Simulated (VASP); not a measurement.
Wanted: the native input for a VASP 6.6.1 run.

```yaml
Task: single point
Functional: PBEsol
Potentials_or_basis: VASP PAW PBE potentials, release 64 (Si)
Cutoff: 350 eV
k_mesh: 2 × 3 × 3
Occupations: gaussian, width 0.03 eV
Spin: collinear spin, ferromagnetic start
Starting_moments: "[0.0, 0.0, 0.0, 0.0, 0.0, 0.0, 0.0, 0.0, 0.0, 0.0, 0.0, 0.75, 0.75, 0.75, 0.0, 0.0, 0.0, 0.0, 0.0, 0.75, 0.0, 0.0, 0.0] μB"
Dq: 1
Further_INCAR_settings: LREAL = Auto; ALGO = Normal; EDIFF = 1e-05; NELECT = 91.0
```

The structure of Si (a cell with a defect) lies in POSCAR:

```
Si
1.0
    0.0000000000      8.1555000000      8.1555000000
    5.4370000000      0.0000000000      5.4370000000
    5.4370000000      5.4370000000      0.0000000000
Si
23
Direct
    0.0000000000      0.0000000000      0.5000000000
    0.0000000000      0.5000000000      0.0000000000
    0.0000000000      0.5000000000      0.5000000000
    0.3333330000      0.0000000000      0.0000000000
    0.3333330000      0.0000000000      0.5000000000
    0.3333330000      0.5000000000      0.0000000000
    0.3333330000      0.5000000000      0.5000000000
    0.6666670000      0.0000000000      0.0000000000
    0.6666670000      0.0000000000      0.5000000000
    0.6666670000      0.5000000000      0.0000000000
    0.6666670000      0.5000000000      0.5000000000
    0.0833333333      0.1250000000      0.1250000000
    0.0833333333      0.1250000000      0.6250000000
    0.0833333333      0.6250000000      0.1250000000
    0.0833333333      0.6250000000      0.6250000000
    0.4166663333      0.1250000000      0.1250000000
    0.4166663333      0.1250000000      0.6250000000
    0.4166663333      0.6250000000      0.1250000000
    0.4166663333      0.6250000000      0.6250000000
    0.7500003333      0.1250000000      0.1250000000
    0.7500003333      0.1250000000      0.6250000000
    0.7500003333      0.6250000000      0.1250000000
    0.7500003333      0.6250000000      0.6250000000
```

The input as run:

INCAR

```
SYSTEM = Si
  ALGO = Normal
  EDIFF = 1E-5
  ENCUT = 350
  GGA = PS
  ISIF = 2
  ISMEAR = 0
  ISPIN = 2
  KPAR = 4
  LASPH = .TRUE.
  LCHARG = .FALSE.
  LORBIT = 11
  LREAL = Auto
  LWAVE = .FALSE.
  MAGMOM = 0 0 0 0 0 0 0 0 0 0 0 0.75 0.75 0.75 0 0 0 0 0 0.75 0 0 0
  NELECT = 91.0
  NELM = 120
  PREC = Accurate
  SIGMA = 0.03
```

KPOINTS

```
k-points
0
G
  2 3 3
  0 0 0
```

Potentials or basis: VASP PAW PBE potentials, release 64 (Si).

Run with:

```bash
$ cat potpaw_PBE.64/Si/POTCAR > POTCAR
$ mpirun -np 4 vasp_std > vasp.out
```

It gave:

| Property | Result |
| --- | --- |
| Largest force | 0.557 eV/Å |
| Band gap on the k mesh | none (metal or under the smearing width) |
| Net moment | 0.17 μB per cell |
| Site moments | Si +0.00, -0.00, +0.03, +0.01 μB |
| Valence electrons inside the program's atomic spheres | Si 1.67, 1.68, 1.61 |

Caveat: the cell is charged against a uniform background, so pressure and absolute levels hang on convention; the PAW data sets were made with another functional, which shifts forces and pressure a little; the cell was measured hot, at 618 K.

Wall time 81 s on 4 MPI ranks on Intel(R) Xeon(R) 6975P-C (Granite Rapids) (shared host), peak memory 0.59 GiB a rank.
